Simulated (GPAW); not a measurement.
The system is Te2Mo.

```
Te Mo
1.0
     3.51820    0.00000    0.00000
    -1.75910    3.04685    0.00000
     0.00000    0.00000   13.97360
Te Mo
4 2
Direct
  0.66667 0.33333 0.37900
  0.33333 0.66667 0.62100
  0.33333 0.66667 0.87900
  0.66667 0.33333 0.12100
  0.66667 0.33333 0.75000
  0.33333 0.66667 0.25000
```

```yaml
Program: GPAW 26.7.0
Task: relaxation of cell and atoms
Functional: r2SCAN
Potentials_or_basis: GPAW PAW data sets (gpaw-data 1.2.1)
Cutoff: 600 eV
Basis: pw
k_mesh: 5 × 5 × 2
Occupations: fermi-dirac, width 0.05 eV
Spin: no spin polarisation
```

At the start: pressure 1.8 GPa; volume 24.96 Å³/atom.

Where does the relaxation end?

Over 11 steps the energy falls by 11.4 meV/atom and the volume is 26.79 Å³/atom (+7.3 %); space group P6_3/mmc (No. 194, to 0.05 Å).

The path:
```csv
step,energy change (eV),largest force (eV/Å),pressure (GPa),volume (Å³)
1,0.0000,0.1345,1.77,149.79
2,-0.0045,0.1290,1.68,150.08
3,-0.0476,0.0247,0.13,155.76
4,-0.0482,0.0220,0.07,156.03
5,-0.0516,0.0167,-0.19,157.32
6,-0.0563,0.0189,-0.40,158.74
7,-0.0633,0.0310,-0.53,160.51
8,-0.0676,0.0381,-0.39,161.36
9,-0.0685,0.0296,-0.19,161.25
10,-0.0686,0.0173,-0.08,160.97
11,-0.0686,0.0061,-0.01,160.75
```

Final structure:
```yaml
crystal:
  lattice:
    - [3.56017, 0.00000, 0.00000]
    - [-1.78009, 3.08320, 0.00000]
    - [0.00000, 0.00000, 14.64472]
  atoms:
    - { symbol: Te, position: [0.66667, 0.33333, 0.37199] }
    - { symbol: Te, position: [0.33333, 0.66667, 0.62801] }
    - { symbol: Te, position: [0.33333, 0.66667, 0.87199] }
    - { symbol: Te, position: [0.66667, 0.33333, 0.12801] }
    - { symbol: Mo, position: [0.66667, 0.33333, 0.75000] }
    - { symbol: Mo, position: [0.33333, 0.66667, 0.25000] }
```

Caveat: the k mesh is coarse; the real-space grid changes only in steps as the cell moves; the PAW data sets were made with another functional, which shifts forces and pressure a little.

Timing: the r2SCAN cell relaxation behind this (6 atoms in its input) took 32 min of wall time on one thread of Arm Neoverse V2. The host was shared, so the time is rough.
